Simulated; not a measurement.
Sensitivity of the gradients in TeH6O6 to the input

Cell: a computed structure from the Materials Project (it need not be an observed phase).

```
Te H O
1.0
     5.56750    0.00000    0.00000
    -2.54748    4.96770    0.00000
    -2.70142   -1.63058    4.74543
Te H O
1 6 6
Direct
  0.01167 0.00411 0.00029
  0.97100 0.37424 0.78024
  0.59650 0.18307 0.22102
  0.95146 0.76549 0.57709
  0.01039 0.60963 0.20516
  0.42574 0.79828 0.81478
  0.17344 0.34062 0.42609
  0.00286 0.22139 0.74224
  0.47777 0.25218 0.25448
  0.04982 0.76484 0.77438
  0.00713 0.77953 0.25366
  0.54268 0.75220 0.75284
  0.98809 0.25869 0.22566
```

Sites (sets of like atoms) are named by element and the number of their first atom in this list.

Reference run. Level of theory: DFT, PBE, plane waves and PAW (field gradients read without the response of the frozen cores, which leaves them typically 4 to 6 % off), scalar-relativistic, 420 eV cutoff, Γ-centred 6×5×5 k-points, Fermi–Dirac smearing 0.02 eV.

(1) The input is changed as follows: `kpoints.mp_grid.grid`: [6, 5, 5] → [1, 1, 1]; `scf.max_iter`: not typed → 75. What happens to V_zz (10²¹ V/m²) and η?

## Answers

(1) 

| site | atom | V_zz reference | η reference | V_zz changed | η changed |
| --- | --- | --- | --- | --- | --- |
| Te | 1 | 9.21 | 0.18 | 8.59 | 0.37 |
| H3 | 3 | 3.69 | 0.12 | 3.59 | 0.14 |
| H4 | 4 | 3.44 | 0.12 | 3.36 | 0.13 |
| H5 | 5 | 3.51 | 0.13 | 3.40 | 0.15 |
| H6 | 6 | 3.49 | 0.13 | 3.38 | 0.15 |
| H7 | 7 | 3.38 | 0.13 | 3.32 | 0.14 |
| O8 | 8 | -15.28 | 0.78 | -14.95 | 0.70 |
| O9 | 9 | -15.33 | 0.78 | -15.21 | 0.63 |
| O10 | 10 | -13.49 | 0.80 | -13.17 | 0.80 |
| O11 | 11 | -15.75 | 0.70 | -14.90 | 0.64 |
| O12 | 12 | -15.73 | 0.70 | -15.15 | 0.58 |
| O13 | 13 | -13.55 | 0.80 | -13.50 | 0.81 |

The largest change of V_zz is on O11, from -15.75 to -14.90. The whole tensor moves most on Te, by 3.01 along its most changed direction. In per cent, |V_zz| changes by -7 on Te, -3 to -2 on H, -5 to 0 on O (all sites that start above 0.5). Where |V_zz| stays above 0.1, η moves most on Te, from 0.18 to 0.37. The table leaves out 1 of the 13 sites, with |V_zz| up to 3.72; their tensors move by 0.13 at most along any direction. The statements above cover all sites. At these positions the changed run has forces up to 1.4 eV/Å, so its atoms aren't at their own equilibrium. Its pressure is 6 GPa, against 0 GPa in the reference run. SCF iterations: 8 and 9. The changed input holds the Γ point alone as its k-mesh, so its numbers aren't properties of the crystal.

On the reference run: The largest force is 0.4 eV/Å, so the atoms aren't at the calculated equilibrium and relaxing them would move these values. Without spin–orbit coupling the gradients at and beside Te can be off by some per cent, at some sites by more.

Of two timed runs behind this (inputs of 13 atoms), the shorter took 1 s of wall time and the longer 27 s, on one thread of AMD EPYC 9R14 (Zen 4). Launch command: `dft run input.yaml --threads 1 --pin off --max-ram 3072MiB --backend cpu --events-out ev --progress --plain --runs-dir out`. The hosts were shared, so the times are rough. The program was a development build.
